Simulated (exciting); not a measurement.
Wanted: the native input for an exciting sodium run.

| Item | Value |
| --- | --- |
| Task | single point |
| Functional | LDA |
| Potentials or basis | all-electron LAPW+lo, shipped species files, valence relativity iora* |
| rgkmax | 6.5 |
| k mesh | 7 × 7 × 7, shifted |
| Occupations | gaussian, width 0.01 eV |
| Spin | no spin polarisation |
| outputlevel | low |
| gmaxvr (cutoff of density and potential) | 14 1/bohr |
| lmaxapw (and lmaxmat) | 10 |
| lmaxvr | 8 |
| nempty | 10 |
| Valence relativity | iora* |
| epsengy | 1e-05 Ha |
| epspot | 1e-05 Ha |
| maxscl | 60 |
| Muffin-tin radii | Si 2.0 bohr |

The system is Si.

```
CELL_PARAMETERS angstrom
-2.37137 2.37137 1.32927
2.37137 -2.37137 1.32927
2.37137 2.37137 -1.32927
ATOMIC_POSITIONS crystal
Si 0.50000 0.50000 0.00000
Si 0.25000 0.75000 0.50000
```

This isn't the form of Si at room conditions, which is diamond.

The input as run:

input.xml

```xml
<input>
  <title>Si</title>
  <structure speciespath="./" tshift="false">
    <crystal scale="1">
      <basevect>-4.481244195028 4.481244195028 2.511947533855</basevect>
      <basevect>4.481244195028 -4.481244195028 2.511947533855</basevect>
      <basevect>4.481244195028 4.481244195028 -2.511947533855</basevect>
    </crystal>
    <species speciesfile="Si.xml" rmt="2">
      <atom coord="0.500000000000 0.500000000000 0.000000000000"/>
      <atom coord="0.250000000000 0.750000000000 0.500000000000"/>
    </species>
  </structure>
  <groundstate do="fromscratch" ngridk="7 7 7" rgkmax="6.5" gmaxvr="14" lmaxapw="10" lmaxmat="10" lmaxvr="8" xctype="LDA_PW" stype="Gaussian" swidth="0.00036749" nempty="10" ValenceRelativity="iora*" epsengy="1e-05" epspot="1e-05" maxscl="60" tforce="true" outputlevel="low"/>
</input>
```

Potentials or basis: all-electron LAPW+lo, shipped species files, valence relativity iora*.

Launch:

```bash
$ OMP_NUM_THREADS=1 exciting_smp
```

It gave:

* Band gap on the k mesh: none (metal or under the smearing width)

Caveat: the k mesh is coarse (spacing up to 0.39 Å⁻¹), so the values aren't converged.

It took 15 s on 1 thread of Intel(R) Xeon(R) Platinum 8375C CPU @ 2.90GHz (Ice Lake), on a shared host, peak memory 0.13 GiB.
